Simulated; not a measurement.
**LiZn8Sn8O24: course of a relaxation**

Computed with an electronic-structure code, DFT PBE, scalar-relativistic, plane waves, PAW. Run with 420 eV cutoff, 2×2×2 k-mesh, shifted by half a step, Gaussian smearing of 0.01 eV, collinear spin.

What was changed: Li interstitial, charge +0, atoms relaxed at the host's cell.

In a supercell of 41 atoms the defect feels its periodic images, and the cell reads as a metal on the mesh, so a level in the gap can't be told from a carrier in the bands.

Command:

```bash
dft run input.yaml --threads 4 --pin off --max-ram 10240MiB --backend cpu --events-out ev --progress --plain --runs-dir out
```

Input:

```yaml
crystal:
  lattice:
    - [5.3422875537, -3.0843711572, 4.7366376261]
    - [0.0, 6.1687423145, 4.7366376261]
    - [-5.3422875537, -3.0843711572, 4.7366376261]
  atoms:
    - { symbol: Zn, position: [0.2788037054, 0.2837468646, 0.2764232612], spin: 0.143 }
    - { symbol: Zn, position: [0.7833957694, 0.2833957694, 0.7833957694] }
    - { symbol: Zn, position: [0.2833957694, 0.7833957694, 0.7833957694] }
    - { symbol: Zn, position: [0.7833957694, 0.7833957694, 0.2833957694] }
    - { symbol: Zn, position: [0.7833957694, 0.7833957694, 0.7833957694] }
    - { symbol: Zn, position: [0.2833957694, 0.7833957694, 0.2833957694] }
    - { symbol: Zn, position: [0.7833957694, 0.2833957694, 0.2833957694] }
    - { symbol: Zn, position: [0.2833957694, 0.2833957694, 0.7833957694] }
    - { symbol: Sn, position: [0.0008600543, -0.0041840193, 0.0204140107], spin: 0.143 }
    - { symbol: Sn, position: [0.501858715, 0.001858715, 0.501858715] }
    - { symbol: Sn, position: [0.001858715, 0.501858715, 0.501858715] }
    - { symbol: Sn, position: [0.501858715, 0.501858715, 0.001858715] }
    - { symbol: Sn, position: [0.501858715, 0.501858715, 0.501858715] }
    - { symbol: Sn, position: [0.001858715, 0.501858715, 0.001858715] }
    - { symbol: Sn, position: [0.501858715, 0.001858715, 0.001858715] }
    - { symbol: Sn, position: [0.001858715, 0.001858715, 0.501858715] }
    - { symbol: O, position: [0.7499832168, 0.5533397735, 0.4100215252] }
    - { symbol: O, position: [0.2499832168, 0.5533397735, 0.9100215252] }
    - { symbol: O, position: [0.7499832168, 0.0533397735, 0.9100215252] }
    - { symbol: O, position: [0.2588131636, 0.0586699362, 0.409746653], spin: 0.143 }
    - { symbol: O, position: [0.4100215252, 0.7499832168, 0.5533397735] }
    - { symbol: O, position: [0.9100215252, 0.7499832168, 0.0533397735] }
    - { symbol: O, position: [0.4100215252, 0.2499832168, 0.0533397735] }
    - { symbol: O, position: [0.9100215252, 0.2499832168, 0.5533397735] }
    - { symbol: O, position: [0.5533397735, 0.4100215252, 0.7499832168] }
    - { symbol: O, position: [0.0533397735, 0.4100215252, 0.2499832168] }
    - { symbol: O, position: [0.5533397735, 0.9100215252, 0.2499832168] }
    - { symbol: O, position: [0.0533397735, 0.9100215252, 0.7499832168] }
    - { symbol: O, position: [0.2499832168, 0.4100215252, 0.5533397735] }
    - { symbol: O, position: [0.7499832168, 0.4100215252, 0.0533397735] }
    - { symbol: O, position: [0.24625452, 0.9151928326, 0.0546118874], spin: 0.143 }
    - { symbol: O, position: [0.7499832168, 0.9100215252, 0.5533397735] }
    - { symbol: O, position: [0.4100215252, 0.5533397735, 0.2499832168] }
    - { symbol: O, position: [0.9100215252, 0.5533397735, 0.7499832168] }
    - { symbol: O, position: [0.4100215252, 0.0533397735, 0.7499832168] }
    - { symbol: O, position: [0.9009570612, 0.0623405614, 0.2457471006], spin: 0.143 }
    - { symbol: O, position: [0.5533397735, 0.2499832168, 0.4100215252] }
    - { symbol: O, position: [0.0460942887, 0.236630324, 0.8996309607], spin: 0.143 }
    - { symbol: O, position: [0.5533397735, 0.7499832168, 0.9100215252] }
    - { symbol: O, position: [0.0533397735, 0.7499832168, 0.4100215252] }
    - { symbol: Li, position: [0.127256495, 0.1243995875, 0.1563916059], spin: 0.143 }
  host:
    lattice:
      - [2.6711437769, 1.5421855786, 4.7366376261]
      - [-2.6711437769, 1.5421855786, 4.7366376261]
      - [0.0, -3.0843711572, 4.7366376261]
    atoms:
      - { symbol: Zn, position: [0.2833957694, 0.2833957694, 0.2833957694] }
      - { symbol: Zn, position: [0.7833957694, 0.7833957694, 0.7833957694] }
      - { symbol: Sn, position: [0.001858715, 0.001858715, 0.001858715] }
      - { symbol: Sn, position: [0.501858715, 0.501858715, 0.501858715] }
      - { symbol: O, position: [0.8933014651, 0.2133780819, 0.6066649685] }
      - { symbol: O, position: [0.6066649685, 0.8933014651, 0.2133780819] }
      - { symbol: O, position: [0.2133780819, 0.6066649685, 0.8933014651] }
      - { symbol: O, position: [0.1066649685, 0.7133780819, 0.3933014651] }
      - { symbol: O, position: [0.7133780819, 0.3933014651, 0.1066649685] }
      - { symbol: O, position: [0.3933014651, 0.1066649685, 0.7133780819] }
basis:
  ecutwfc: 420
  xc_grid: 2
kpoints:
  mp_grid: { grid: [2, 2, 2], shift: [0.5, 0.5, 0.5] }
hamiltonian:
  xc: pbe
scf:
  occupations: { method: gaussian, width: 0.01 }
output:
  forces: true
  stress: false
  eigenvalues: true
  populations: true
  charged_corrections:
    defect_position: [0.14583333, 0.125, 0.14583333]
    epsilon: [[14.5475, 0.0, 0.0], [0.0, 14.5475, 0.0], [0.0, 0.0, 26.5534]]
  write_density: true
  write_potential: true
  elf: true
  volumetric_format: npy
magnetization:
  spin_polarized: true
relax:
  adjacent_minimum: "off"
  f_tol: 0.025
  max_steps: 45
```

F is the free energy.

Steps:

```csv
step,F − F(1) (eV),largest force component (eV/Å)
1,0.0000,11.047
2,-2.3787,4.558
3,-3.3447,0.819
4,-3.4461,0.506
5,-3.5471,0.079
6,-3.5511,0.013
```

Relaxed structure:

```xyz
41
Lattice="5.3423 -3.0844 4.7366 0.0000 6.1687 4.7366 -5.3423 -3.0844 4.7366" Properties=species:S:1:pos:R:3 pbc="T T T"
Zn   -0.0046   -0.0019    4.4668
Zn    0.0109   -3.0666    8.7520
Zn   -2.6690    1.5180    8.7529
Zn    2.6425    1.5463    8.7504
Zn   -0.0065   -0.0023   10.9214
Zn    0.0134    3.0918    6.3602
Zn    2.6633   -1.5646    6.3586
Zn   -2.6941   -1.5304    6.3601
Sn   -0.0052   -0.0008   -0.2320
Sn   -0.0102   -3.0558    4.7496
Sn   -2.6480    1.5298    4.7486
Sn    2.6417    1.5226    4.7498
Sn   -0.0055   -0.0012    7.2732
Sn   -0.0216    3.0619    2.3651
Sn    2.6549   -1.5181    2.3657
Sn   -2.6514   -1.5473    2.3638
O     1.8500   -0.1820    8.1250
O    -3.5618   -0.1634    8.1137
O    -0.8352   -4.7316    8.0119
O    -0.8280   -1.6060    3.3874
O    -0.7765    1.6963    8.1248
O     4.5073    1.6469    8.0103
O     1.7951    0.0904    3.3885
O     1.9136   -2.9995    8.1125
O    -1.0901   -1.5170    8.1253
O    -0.9839    1.5120    3.3876
O     1.6314    3.1606    8.1141
O    -3.6873    3.0829    8.0121
O    -1.6291    0.0733    5.8297
O     3.7034    0.0139    5.7160
O     0.9609    4.7641    5.7704
O     1.0824    1.5980   10.4204
O     0.8710    1.3681    5.8308
O     0.8362   -1.7451   10.4199
O    -1.8475   -3.2202    5.7157
O     3.6371   -3.2217    5.7686
O     0.7413   -1.4447    5.8301
O    -4.6160   -1.5465    5.7700
O    -1.9364    0.1426   10.4205
O    -1.8726    3.2032    5.7150
Li   -0.0102   -0.0020    2.2384
```

The run converged. Time: 7.5 min on 4 threads of Arm Neoverse V1, with other jobs on the host, peak memory 2.4 GiB.